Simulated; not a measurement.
Electron–phonon coupling and T_c of Sn2Pt — the program, plane waves and PAW

Space group Fm-3m (No. 225), 3 atoms in the cell of the first input below: a = 4.634 Å, b = 4.634 Å, c = 4.634 Å, α = 60.00°, β = 60.00°, γ = 60.00°.

The structure is a measured one, not always of the ambient phase, relaxed without spin–orbit coupling to zero pressure (pressure 0.0 GPa with this functional, without spin–orbit coupling). Functional: PBE.

Input:

```yaml
crystal:
  lattice:
    - [0.0, 3.2764849999, 3.2764849999]
    - [3.2764849999, 0.0, 3.2764849999]
    - [3.2764849999, 3.2764849999, 0.0]
  atoms:
    - { symbol: Sn, position: [0.25, 0.25, 0.25] }
    - { symbol: Sn, position: [0.75, 0.75, 0.75] }
    - { symbol: Pt, position: [0.0, 0.0, 0.0] }
basis:
  ecutwfc: 420
  ecutrho_ratio: 4
kpoints:
  mp_grid: { grid: [10, 10, 10] }
hamiltonian:
  xc: pbe
scf:
  occupations: { method: methfessel_paxton, width: 0.2 }
output: {}
phonons:
  supercell: [2, 2, 2]
  qpath:
    path:
      - [[0.0, 0.0, 0.0], [0.5, 0.0, 0.5], [0.625, 0.25, 0.625]]
      - [[0.375, 0.375, 0.75], [0.0, 0.0, 0.0], [0.5, 0.5, 0.5], [0.5, 0.25, 0.75], [0.5, 0.0, 0.5]]
    npoints: 6
  electrical_resistivity: { mesh: [20, 20, 20], temperatures: [50, 100, 200, 300, 500] }
  superconductivity: { mesh: [20, 20, 20], eliashberg_equations: false }
```

```bash
dft run input.yaml --threads 8 --pin off --max-ram 15360MiB --backend cpu --events-out ev --progress --plain --runs-dir out
```

Time: 3.1 min on 8 threads of Intel(R) Xeon(R) Platinum 8259CL CPU @ 2.50GHz (Skylake/Cascade Lake), with other jobs on the host, peak memory 6 GiB.

On the finest mesh λ = 0.3761, ω_log = 8.972 meV, N(E_F) = 0.526 states per eV, spin and cell. λ by mesh: 20×20×20 0.376, 10×10×10 0.382, 5×5×5 0.477.

Q: What T_c does McMillan's formula in the Allen–Dynes form give for μ* = 0.10?

A: T_c = (ω_log/1.2) exp[−1.04(1+λ)/(λ − μ*(1+0.62λ))] = (104.12 K/1.2) × exp(−1.4311/0.2528) = 0.30 K. By mesh, finest first, the same formula gives 0.30, 0.33, 1.07 K.

| μ* | McMillan (K) | Allen–Dynes with strong-coupling factors (K) |
| --- | --- | --- |
| 0.08 | 0.50 | 0.51 |
| 0.10 | 0.30 | 0.31 |
| 0.12 | 0.16 | 0.17 |
| 0.13 | 0.11 | 0.12 |
| 0.14 | 0.08 | 0.08 |
| 0.16 | 0.03 | 0.03 |
| 0.20 | 0.00 | 0.00 |

Caveats: no spin-orbit coupling, which matters for these elements; small supercell, couplings not converged in it; with so small a supercell and a typed μ*, T_c can miss a measured one by a factor of two or more.

Sn2Pt comes out as a weak-coupling phonon superconductor, with λ = 0.3761 and a T_c well below 1 K for every μ* listed. Soft phonons normally favour a large λ, since the coupling scales inversely with the mean square frequency. A small λ alongside an ω_log of only 8.972 meV therefore points to a weak electronic factor, meaning few states at the Fermi level, modest matrix elements, or both. Probably the Pt 5d shell is largely filled and lies mostly below the Fermi level, leaving broad sp-derived bands to carry the coupling.

The phonon attraction only modestly exceeds the Coulomb repulsion, so T_c depends exponentially on a small difference: it falls from 0.50 to 0.03 K as μ* rises from 0.08 to 0.16. The entry of 0.00 K at the largest μ* is a rounded small value, not a loss of pairing. The strong-coupling factors hardly matter, as expected at this λ. The results support weak coupling more firmly than any particular T_c, and do not identify which phonon modes dominate the pairing.
